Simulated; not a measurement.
**BaTiO$_{3}$: stiffness from a series of strains**

```yaml
crystal:
  lattice:
    - [2.82767, 1.63255, 2.31773]
    - [-2.82767, 1.63255, 2.31773]
    - [0.00000, -3.26511, 2.31773]
  atoms:
    - { symbol: Ba, position: [0.00000, 0.00000, 0.00000] }
    - { symbol: Ti, position: [0.51400, 0.51400, 0.51400] }
    - { symbol: O, position: [0.49160, 0.49160, 0.98150] }
    - { symbol: O, position: [0.49160, 0.98150, 0.49160] }
    - { symbol: O, position: [0.98150, 0.49160, 0.49160] }
```

Atoms are numbered in the order listed.

The cell is COD entry 9014756, as deposited and not checked against the literature; nothing was relaxed.

Spin–orbit coupling is left out, though it moves levels of the heavy atoms by tenths of an eV or more.

Method: DFT, PBE, all-electron LAPW, scalar-relativistic.

The runs use a Γ-centred 9×9×9 k mesh, Fermi–Dirac smearing of 0.05 eV, basis error target 1 meV/atom, no spin polarisation.

The strain is applied along the Cartesian axes of the cell as listed (the other components stay zero). Fractional coordinates are held (clamped ions).

σ is the change of stress from the unstrained cell, whose pressure is 5.00 GPa (positive in compression); in σ tension is positive, so slopes are stress–strain coefficients at that pressure.

Only quantities that a quadratic follows smoothly over the whole series are listed; rougher ones are left out.

| εzz | σzz (GPa) | σxx (GPa) |
| --- | --- | --- |
| -0.0300 | -10.40 | -3.29 |
| -0.0200 | -6.74 | -2.12 |
| -0.0100 | -3.27 | -1.02 |
| 0.0000 | 0.00 | 0.00 |
| 0.0200 | 6.02 | 1.86 |
| 0.0300 | 8.78 | 2.69 |

Problem. Fit the series and read off the stiffness at zero strain.

Solution. Least-squares fits y = p0 + p1 x + p2 x² to the rows give σzz (GPa): p1 = 319, p2 = -910; σxx (GPa): p1 = 99.6, p2 = -340. So C33 = 319 GPa and C13 = 100 GPa, for these axes.

Problem. One run, at εzz = 0.0100, is withheld. Predict its row.

Solution. The fits give 3.11, 0.97; the run gave 3.09, 0.96.

Timing: 7 timed runs behind this (inputs of 5 atoms) took 2.2 to 2.6 min of wall time each (median 2.4 min), on 2 threads of Arm Neoverse V1 or Arm Neoverse V2. Launch command: `dft run input.yaml --threads 2 --pin off --max-ram 6144MiB --backend cpu --events-out ev --progress --plain --runs-dir out`. The hosts were shared with other jobs. The program was a development build.
